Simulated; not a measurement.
CdAu: the change of energy less free atoms and pressure with volume scale

Results calculated with an electronic-structure code, not measured. Periodic Kohn-Sham DFT of a crystal at fixed atoms, scaled to volume_scale times the given cell; pressure positive in compression, energy less spherical unpolarised free atoms, largest_vzz the field gradient of largest size among the nuclei.

The cell before it is scaled or strained (space group Pm-3m, No. 221):
```
CELL_PARAMETERS angstrom
3.34000 0.00000 0.00000
0.00000 3.34000 0.00000
0.00000 0.00000 3.34000
ATOMIC_POSITIONS crystal
Cd 0.50000 0.50000 0.50000
Au 0.00000 0.00000 0.00000
```

Settings of every row: method all-electron LAPW; functional PBE; relativity scalar; k mesh 10x10x10; filling fermi-dirac; smearing width 0.03 eV; basis error target 0.5 meV/atom; nucleus gaussian.

Atom start moment: 0 on all atoms.

Limits: no spin-orbit coupling on heavy atoms; the cell was measured well above room temperature.

| row | volume scale | V (Å³/atom) | energy less free atoms (eV/atom) | pressure (GPa) |
| --- | --- | --- | --- | --- |
| 1 | 0.96 | 17.885 | -2.1205 | 9.655 |
| 2 | 0.98 | 18.257 | -2.1396 | 6.831 |
| 3 | 1 | 18.63 | -2.1525 | 4.354 |
| 4 | 1.02 | 19.002 | ? | ? |
| 5 | 1.04 | 19.375 | -2.1628 | 0.246 |

Question: what energy less free atoms and pressure should row 4 give?

Worked fit of energy less free atoms. Take u = (V_r/V)^(2/3) − 1 with V_r = 18.444 Å³ an atom, which is twice the finite (Eulerian) strain; such expansions in the strain, on which the Birch-Murnaghan equation of state is built, carry the rest volume and the bulk modulus. The shown rows have u = 0.02073, 0.00682, -0.00667, -0.0323. Least squares give energy less free atoms = −2.14677 + 0.9649 × u + 14.523 × u² eV/atom; a straight line predicts inner rows, each left out in turn, worse (root mean square 0.0064 against 0.00017 eV/atom). The rows lie off it by 0.0000, -0.0001, 0.0001, 0.0000. The withheld row has u = -0.01967, so the fit gives −2.14677 + 0.9649 × (-0.01967) + 14.523 × (-0.01967)² = -2.1601 eV/atom.

The calculation gave -2.1601 eV/atom. The fit meets it to the printed digit.

Worked fit of pressure. Take u = (V_r/V)^(2/3) − 1 with V_r = 18.444 Å³ an atom, which is twice the finite (Eulerian) strain; such expansions in the strain, on which the Birch-Murnaghan equation of state is built, carry the rest volume and the bulk modulus. The shown rows have u = 0.02073, 0.00682, -0.00667, -0.0323. Least squares give pressure = 5.5508 + 184.682 × u + 634.22 × u² GPa; a straight line predicts inner rows, each left out in turn, worse (root mean square 0.28 against 0.018 GPa). The rows lie off it by 0.003, -0.009, 0.007, -0.001 (root mean square 0.0059 GPa). The withheld row has u = -0.01967, so the fit gives 5.5508 + 184.682 × (-0.01967) + 634.22 × (-0.01967)² = 2.163 GPa.

The calculation gave 2.174 GPa. The fit lies 0.011 GPa (0.12 % of the column's range) below it; its largest miss of a shown row is 0.009 GPa.

Cost: 5 timed runs behind this (inputs of 2 atoms) needed 6.4 to 8.8 s of wall time each (median 6.5 s), on one thread (processor not recorded). The program was a development build.
